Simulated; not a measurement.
A calculation with the unnamed code. Plane-wave DFT: an element X is put into a periodic supercell of the crystal below and the atoms relax. X is one of the candidates, and is told by the neutral defect's formation energy over the elements (uncorrected), its moments where the run had spin, and its relaxed neighbours, eight at most.

```
cell
1.0
     0.0000    2.8730    2.8730
     2.8730    0.0000    2.8730
     2.8730    2.8730    0.0000
Ga As
1 1
Direct
  0.0000 0.0000 0.0000
  0.2500 0.2500 0.2500
```

| quantity | value |
| --- | --- |
| host atoms in supercell | 32 |
| functional | PBE |
| wave cutoff | 420 eV |
| k mesh | 3, 3, 3 |
| k shift | 0, 0, 0 mesh steps |
| gaussian smearing | 0.05 eV |
| start displacement | 0 angstrom |
| electrons started on | no chosen atoms |
| candidate elements | Sr, Y, Ba, La, Eu, Yb |
| found formation energy | 0.21 eV |
| found largest move from host sites | 0.352 angstrom |

```tsv
supercell vector	supercell times a (host cell vectors)	supercell times b (host cell vectors)	supercell times c (host cell vectors)
A	1	1	-3
B	1	1	1
C	1	-3	1
```

```tsv
change element	change kind	change place a (host cell vectors)	change place b (host cell vectors)	change place c (host cell vectors)
X	on Ga	1	0	0
```

| found neighbour element | found neighbour distance (angstrom) |
| --- | --- |
| As | 2.84 |
| As | 2.84 |
| As | 2.84 |
| As | 2.84 |

**Question.** Which element is X?

**Answer.** La.

Caveats: the atoms kept the symmetry of the start, so a distorted state could lie lower; the supercell is small.

Wall time of the runs: PBE cell relaxation (2 atoms), 1.6 s; PBE single point (32 atoms), 12 s; PBE relaxation (32 atoms), 70 s. They ran on 8 threads of Arm Neoverse V2. Launch command: `dft run input.yaml --threads 8 --pin off --max-ram 16384MiB --backend cpu --events-out ev --progress --plain --runs-dir out`. Each time covers all that its run computed. The machines were shared, and the program was a development build.
